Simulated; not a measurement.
Theory: DFT PBE, scalar-relativistic, plane waves, PAW. All cells share a 420 eV cutoff and Γ-centred k meshes spaced at most 0.3 Å⁻¹ (0.19 for metals, 2π included).

Temperature and zero-point effects are left out. The comparison covers the computed candidates alone. The k mesh leaves about 4 meV/atom of noise in metals. Spin–orbit coupling is left out. No run is spin-polarised.

**Question.** Which is lower for RhPb, the CoSn (Rh on Co sites) or the caesium chloride structure, and by how much?

**Answer.** The CoSn (Rh on Co sites) structure, by 203 meV/atom. It takes 21.6 Å³/atom against 19.3.

**Question.** Which is lower for RhPb, the caesium chloride or the NaTl (B32) structure, and by how much?

**Answer.** The caesium chloride structure, by 225 meV/atom. It takes 19.3 Å³/atom against 20.2.

**Question.** Which is lower for RhPb, the NaTl (B32) or the CoSn (Rh on Co sites) structure, and by how much?

**Answer.** The CoSn (Rh on Co sites) structure, by 428 meV/atom. It takes 21.6 Å³/atom against 20.2.

Cost: 6 of the runs behind this (PBE cell relaxation) took 10 to 74 s of wall time each (median 28 s), on one thread of Arm Neoverse V1 or Intel Xeon 6975P-C (Granite Rapids), where recorded. Some hosts were shared, so the times are rough. The program was a development build.
